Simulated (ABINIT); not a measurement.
# ZrGeSb (P4/nmm) in ABINIT: reference runs

Reference runs on ZrGeSb: the cell as given.

Everything below comes from runs of ABINIT 10.8.3 (patched build). Logs are shortened: lines on timing, memory, paths and dates and some standing lists are left out, and cuts for length are marked. The log counts tension as positive stress, the text compression.

## (1) The crystal as given

The structure is tetragonal, space group P4/nmm (No. 129). Conventional cell: a = 3.822 Å, b = 3.822 Å, c = 8.715 Å, α = 90.00°, β = 90.00°, γ = 90.00°. Sb (site symmetry 4mm) is surrounded by 5 Zr at 2.96 to 3.16 Å and 4 Sb at 3.33 Å. Zr (site symmetry 4mm) has 4 Ge at 2.89 Å and 5 Sb at 2.96 to 3.16 Å as nearest neighbours. Ge (site symmetry -4m2) has 4 Ge at 2.70 Å and 4 Zr at 2.89 Å as nearest neighbours.

The cell comes from a database or a generator and needn't be the stable form of this composition.

## (2) Single point, PBE

File run.abi:

```
# Pseudopotentials
pp_dirpath "./"
pseudos "Sb.GGA_PBE-JTH.xml, Zr.GGA_PBE-JTH.xml, Ge.GGA_PBE-JTH.xml"

# Structure
acell 3*1.0
rprim
     7.2218318387     0.0000000000     0.0000000000
     0.0000000000     7.2218318387     0.0000000000
     0.0000000000     0.0000000000    16.4692483925
ntypat 3
znucl 51 40 32
natom 6
typat 1 1 2 2 3 3
xcart
     0.0000000000     1.9108144150     3.3843139480
     1.9108144150     0.0000000000     5.3308369820
     0.0000000000     1.9108144150     6.5414989488
     1.9108144150     0.0000000000     2.1736519812
     0.0000000000     0.0000000000     0.0000000000
     1.9108144150     1.9108144150     0.0000000000 Angstrom

# Plane-wave basis
ecut 22.0
pawecutdg 44.0

# k points
kptopt 1
ngkpt 7 7 3
nshiftk 1
shiftk 0.0 0.0 0.0

# Exchange and correlation
ixc 11

# Bands and occupations
nband 50
occopt 3
tsmear 0.05 eV

# SCF cycle
nstep 100
tolvrs 1.0e-9

# Output
iomode 3
prtwf 0
prteig 0
prtebands 0
enunit 2
prtden 1
prtvha 1
prtvclmb 1
prtpot 1
```

Potentials or basis: JTH PAW PBE v2.0.

On the command line:

```console
> abinit run.abi > log 2>&1
```

run.abo:

```text
.Version 10.8.3 of ABINIT
 Symmetries : space group P4/n m m (#129); Bravais tP (primitive tetrag.)
================================================================================
 Values of the parameters that define the memory need of the present run
     intxc =       0    ionmov =       0      iscf =      17    lmnmax =      18
     lnmax =       6     mgfft =      72  mpssoang =       3    mqgrid =    4918
     natom =       6  nloc_mem =       2    nspden =       1   nspinor =       1
    nsppol =       1      nsym =      16    n1xccc =       1    ntypat =       3
    occopt =       3   xclevel =       2
       mpw =        4255          nfft =       73728          nkpt =          20
 PAW method is used; the additional fine FFT grid is defined by:
   mgfftf=       100    nfftf =    202500
================================================================================
================================================================================

--------------------------------------------------------------------------------
------------- Echo of variables that govern the present computation ------------
--------------------------------------------------------------------------------
 -outvars: echo values of preprocessed input variables --------
            acell      1.0000000000E+00  1.0000000000E+00  1.0000000000E+00 Bohr
              amu      1.21753000E+02  9.12240000E+01  7.26100000E+01
             ecut      2.20000000E+01 Hartree
           enunit           2
              ixc          11
         kptrlatt        7    0    0      0    7    0      0    0    3
          kptrlen      4.94077452E+01
            natom           6
            nband          50
            ngfft          32      32      72
          ngfftdg          45      45     100
             nkpt          20
            nstep         100
             nsym          16
           ntypat           3
           occopt           3
        pawecutdg      4.40000000E+01 Hartree
         pawxcdev           0
        prtebands           0
           prteig           0
           prtpot           1
         prtvclmb           1
           prtvha           1
            prtwf           0
            rprim      7.2218318387E+00  0.0000000000E+00  0.0000000000E+00
                       0.0000000000E+00  7.2218318387E+00  0.0000000000E+00
                       0.0000000000E+00  0.0000000000E+00  1.6469248392E+01
          spgroup         129
           tolvrs      1.00000000E-09
           tsmear      1.83746611E-03 Hartree
            typat      1  1  2  2  3  3
           useylm           1
           xangst      6.4472171785E-10  1.9108144144E+00  3.3843139480E+00
                       1.9108144144E+00  6.4472171785E-10  5.3308369820E+00
                       6.4472171785E-10  1.9108144144E+00  6.5414989488E+00
                       1.9108144144E+00  6.4472171785E-10  2.1736519812E+00
[... 224 lines left out ...]

 Fermi (or HOMO) energy (eV) =   9.90800   Average Vxc (eV)= -10.78482
 Eigenvalues (   eV  ) for nkpt=  20  k points:
 kpt#   1, nband= 50, wtk=  0.00680, kpt=  0.0000  0.0000  0.0000 (reduced coord)
 -38.74314  -38.74277  -18.52422  -18.51037  -18.51037  -18.50009  -18.48734  -18.47451
 -18.46881  -18.46881  -18.45703  -18.45541  -16.86478  -16.82601  -16.75055  -16.75055
 -16.74683  -16.74683  -14.33634  -14.24534  -14.11989  -14.11146  -14.11146  -14.08938
 -14.04246  -14.04246  -14.00782  -13.99469   -1.82364   -0.69844    1.23048    6.21742
   6.37805    6.79801    7.66121    7.66121    8.68642    8.79264    8.79264   10.44006
  10.45483   10.62570   10.62570   11.33444   11.99355   12.06712   13.06427   13.06427
  14.48942   14.89867
 prteigrs : prtvol=0 or 1, do not print more k-points.

--- !EnergyTerms
iteration_state     : {dtset: 1, }
comment             : Components of total free energy in Hartree
kinetic             :  4.56472938745277E+01
hartree             :  9.43012377038371E+01
xc                  : -2.29956022024858E+01
Ewald energy        : -3.05455728395791E+02
psp_core            :  1.17320749054679E+01
local_psp           : -3.23797548761526E+02
PAW spherical_terms :  4.90264236425045E+01
internal            : -4.51541849233465E+02
'-kT*entropy'       : -9.07619251745772E-04
total_energy        : -4.51542756852717E+02
total_energy_eV     : -1.22871043632944E+04
...

--- !EnergyTermsDC
iteration_state     : {dtset: 1, }
comment             : '"Double-counting" decomposition of free energy'
band_energy         : -3.15406042405711E+01
Ewald energy        : -3.05455728395791E+02
psp_core            :  1.17320749054679E+01
xc_dc               : -9.06004652302624E+01
PAW spherical_terms : -3.56771368164376E+01
internal            : -4.51541859777594E+02
'-kT*entropy'       : -9.07619251745772E-04
total_energy_dc     : -4.51542767396846E+02
total_energy_dc_eV  : -1.22871046502147E+04
...

--- !EnergyTermsWithPAWCore
iteration_state     : {dtset: 1, }
comment             : 'Components of total free energy, including PAW core contributions'
Total energy        : -2.43589300284636E+04
Total energy DC     : -2.43589300390077E+04
Total energy (eV)   : -6.62840253543348E+05
Total energy DC (eV): -6.62840253830268E+05
...

 Cartesian components of stress tensor (hartree/bohr^3)
  sigma(1 1)= -3.81660642E-05  sigma(3 2)=  0.00000000E+00
  sigma(2 2)= -3.81660642E-05  sigma(3 1)=  0.00000000E+00
  sigma(3 3)=  8.80901986E-06  sigma(2 1)=  0.00000000E+00

-Cartesian components of stress tensor (GPa)         [Pressure=  6.6220E-01 GPa]
- sigma(1 1)= -1.12288438E+00  sigma(3 2)=  0.00000000E+00
- sigma(2 2)= -1.12288438E+00  sigma(3 1)=  0.00000000E+00
- sigma(3 3)=  2.59170312E-01  sigma(2 1)=  0.00000000E+00

== END DATASET(S) ==============================================================
================================================================================

 -outvars: echo values of variables after computation  --------
            acell      1.0000000000E+00  1.0000000000E+00  1.0000000000E+00 Bohr
           etotal     -4.5154276740E+02
            fcart     -9.3211988429E-30  1.4564373192E-29  5.3817150224E-04
                      -1.2816648409E-29 -2.0390122469E-29 -5.3817150224E-04
                       2.9128746384E-30 -1.1651498554E-30 -1.0299976235E-03
                      -4.0780244938E-30 -8.1560489876E-30  1.0299976235E-03
                       2.5633296818E-29 -6.4083242045E-30  3.6140072032E-20
                      -2.3302997107E-30  2.1555272324E-29  3.6140072179E-20
            rprim      7.2218318387E+00  0.0000000000E+00  0.0000000000E+00
                       0.0000000000E+00  7.2218318387E+00  0.0000000000E+00
                       0.0000000000E+00  0.0000000000E+00  1.6469248392E+01
           strten     -3.8166064166E-05 -3.8166064166E-05  8.8090198619E-06
                       0.0000000000E+00  0.0000000000E+00  0.0000000000E+00
           xangst      6.4472171785E-10  1.9108144144E+00  3.3843139480E+00
                       1.9108144144E+00  6.4472171785E-10  5.3308369820E+00
                       6.4472171785E-10  1.9108144144E+00  6.5414989488E+00
                       1.9108144144E+00  6.4472171785E-10  2.1736519812E+00
                       6.4472171785E-10  6.4472171785E-10  2.9502963430E-09
                       1.9108144144E+00  1.9108144144E+00  2.9502963430E-09
             xred      1.6870338460E-10  5.0000000017E-01  3.8832534026E-01
                       5.0000000017E-01  1.6870338460E-10  6.1167466042E-01
                       1.6870338460E-10  5.0000000017E-01  7.5058929051E-01
                       5.0000000017E-01  1.6870338460E-10  2.4941071017E-01
                       1.6870338460E-10  1.6870338460E-10  3.3852498582E-10
                       5.0000000017E-01  5.0000000017E-01  3.3852498582E-10
 Calculation completed.
```

Wall time 3.6 min (1 thread of Intel Xeon Platinum 8488C (Sapphire Rapids), shared host); peak memory 0.28 GiB.

Results:

```
Free energy                                           : -12287.1047 eV
Pressure                                              : 0.7 GPa
Largest force                                         : 0.053 eV/Å
Band gap on the k mesh                                : none (metal or under the smearing width)
Valence electrons inside the program's atomic spheres : Sb 12.54; Zr 9.03; Ge 12.33, 12.34
```

Forces on the atoms (eV/Å):
```
Sb   0.000  0.000  0.028
Sb   0.000  0.000 -0.028
Zr   0.000  0.000 -0.053
Zr   0.000  0.000  0.053
Ge   0.000  0.000  0.000
Ge   0.000  0.000  0.000
```

Stress tensor (GPa, compression positive):
```
 1.12  0.00  0.00
 0.00  1.12  0.00
 0.00  0.00 -0.26
```

The run has no spin-orbit coupling, so splittings on Sb are missing.
